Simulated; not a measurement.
**NaCN under changes of volume**

One of the cells (16.593 Å³/atom); the others are scaled copies at fixed shape and fractional positions:

```
CELL_PARAMETERS angstrom
3.65427 0.00000 0.00000
0.00000 5.56937 0.00000
0.00000 0.00000 4.89182
ATOMIC_POSITIONS crystal
Na 0.50000 0.50000 0.72742
Na 0.00000 0.00000 0.27258
N 0.00000 0.50000 0.37540
N 0.50000 0.00000 0.62460
C 0.50000 0.00000 0.86575
C 0.00000 0.50000 0.13425
```

The cell comes from a database or a generator and needn't be the stable form of this composition.

```yaml
Program: an electronic-structure code
Functional: PBE
Potentials_or_basis: built-in PAW
Cutoff: "420 eV (not typed: the program's choice for these potentials)"
k_mesh: 7 × 5 × 6
Occupations: fermi-dirac, width 0.05 eV
Spin: no spin polarisation
```

| volume (Å³/atom) | energy over the lowest point (meV/atom) | pressure (GPa) | gap on the mesh (eV) | largest force (eV/Å) |
| --- | --- | --- | --- | --- |
| 15.597 | 11.41 | 4.3 | 5.22 | 2.140 |
| 15.929 | ? | ? | ? | ? |
| 16.261 | 0.54 | 1.0 | 5.16 | 0.406 |
| 16.593 | 0.00 | -0.4 | 5.13 | 0.404 |
| 16.925 | 2.31 | -1.8 | 5.10 | 1.133 |
| 17.257 | 7.21 | -2.9 | 5.07 | 1.816 |
| 17.589 | 14.44 | -4.0 | 5.03 | 2.460 |

Problem. What does the run at 15.929 Å³/atom give?

Solution. Energy over the lowest point 4.27 meV/atom; pressure 2.6 GPa; gap on the mesh 5.19 eV; largest force 1.245 eV/Å.

Worked out: A Birch-Murnaghan fit of order 3 (a polynomial in V^(-2/3)) to the other rows has its minimum at 16.49 Å³/atom with B0 = V·E''(V) = 71 GPa and B' = 4.0 at fixed shape and positions, which overstates the stiffness. It gives 4.23 meV/atom at 15.929 Å³/atom, against the run's 4.27, and -dE/dV = 2.6 GPa, against 2.6. A straight line through the other rows of the gap, of slope -1.55 eV per unit of ln V, gives 5.19 eV, against the run's 5.19.

Energies are extrapolated to zero smearing.

Caveats: odd divisions of the mesh miss points on the zone boundary, where band edges often lie, so the gap on the mesh can be too wide; forces of over 1 eV/Å show positions far from the minimum, so gaps and moduli don't describe the material at rest (some runs).

A mesh can miss the band edges.

Run times: 7 timed runs behind this (PBE single point; inputs of 6 atoms) took 3.3 to 5.2 s of wall time each (median 3.8 s), on 2 threads of Arm Neoverse V1. Launch command: `dft run input.yaml --threads 2 --pin off --max-ram 5120MiB --backend cpu --events-out ev --progress --plain --runs-dir out`. The hosts were shared, and the program was a development build.
